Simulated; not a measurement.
SiGe on a mismatched substrate

Level of theory: DFT PBEsol, scalar-relativistic, plane waves, PAW. Run with 420 eV cutoff, 12×12×6 k-mesh, Gaussian smearing of 0.02 eV, no spin polarisation.

The relaxed crystal:

```xyz
4
Lattice="3.9006 0.0000 0.0000 -1.9503 3.3780 0.0000 0.0000 0.0000 6.4434" Properties=species:S:1:pos:R:3 pbc="T T T"
Si    1.9503    1.1260    5.6350
Si    0.0000    2.2520    2.4133
Ge    1.9503    1.1260    3.2246
Ge    0.0000    2.2520    0.0029
```

The a-b plane is strained alike in both directions, as on a substrate, while c and the atoms relax within the symmetry that the strain leaves. Stress is positive in compression; energies are free energies at the smearing used, per atom.

```
strain (%) c (Å)  σ in plane (GPa)  ΔE (meV/atom)
      -3.0  6.5102              6.77          25.62
      -2.0  6.4872              4.35          11.15
      -1.0  6.4646              2.10           2.72
      +0.0  6.4434              0.00           0.00
      +1.0  6.4248             -1.95           2.65
      +2.0  6.4084             -3.75          10.33
      +3.0  6.3902             -5.34          22.63
```

Q: Get the biaxial modulus twice, from the stresses and from the energies of the innermost pair.

A: From stress: M = −Δσ/Δε = (2.10 − (-1.95)) / 0.020 = 203 GPa. Two in-plane directions each store σε/2, so the energy density is Mε²: M = (mean ΔE)/(V ε²) = 2.69 meV / (21.225 Å³ × 0.010²) × 0.16022 GPa Å³/meV = 203 GPa. The two agree.

Q: How well does Mε², with M from the stresses, predict the outermost points?

A: 24.1 meV predicted against 25.6 computed at -3.0 %; 24.1 meV predicted against 22.6 computed at +3.0 %. Compression costs more than stretching, the usual sign of bonds that stiffen as they shorten.

Q: How does c respond, and up to what thickness can a film with 1 % or 2 % misfit stay coherent on a thick substrate?

A: c answers with ε_c = −0.31 ε. In an isotropic solid that ratio is 2ν/(1 − ν), so ν = r/(2 + r) = 0.13. A film of thickness h stores Mε²h per area, 20.3 mJ/m² per nm at 1 %. The Matthews–Blakeslee balance for pure edge misfit dislocations, h = b/(8πf(1 + ν)) × (ln(h/b) + 1), with b taken as the in-plane vector a = 3.90 Å, solved by iteration, gives 4.8 nm at f = 1 % and 1.7 nm at 2 %. This is an isotropic estimate in which the moduli cancel; the real Burgers vector, glide system, anisotropy and slow kinetics can shift it by a factor of a few, mostly upward.

The cell is an ordered wurtzite-type SiGe in which each atom bonds tetrahedrally to four of the other element, so the 203 GPa describes its basal plane, the counterpart of a cubic (111) plane. It shouldn't be carried over to the usual (001) films of random diamond-type alloy, which are elastically softer in plane.

The weak response of c reflects directional sp³ bonding. Bending the bond angles costs enough that the lattice doesn't keep its volume by contracting freely along c, and part of the misfit has to be taken up by changes in bond length. This also explains why anharmonicity shows: at every strain magnitude, compression costs more energy and builds up more stress than stretching, as short-range repulsion rises faster than bonding weakens.

The critical thicknesses concern only the competition between coherent strain and misfit dislocations. Bulk SiGe prefers the diamond-type stacking, and since that phase was not computed under the same strain, the results don't show whether a coherent film would keep the hexagonal one.

Time and hardware: 13 of the runs behind this (inputs of 4 atoms) needed 4.5 to 71 s of wall time each (median 23 s), on one thread of AMD EPYC 7R43 (Zen 3) or AMD EPYC 9R45 (Zen 5). Of these: PBEsol single point, 4.5 s; PBEsol cell relaxation (6 runs), 47 to 71 s each. Launch command: `dft run input.yaml --threads 1 --pin off --max-ram 2560MiB --backend cpu --events-out ev --progress --plain --runs-dir out`. Each time covers all that its run computed. The hosts were shared, and the program was a development build.
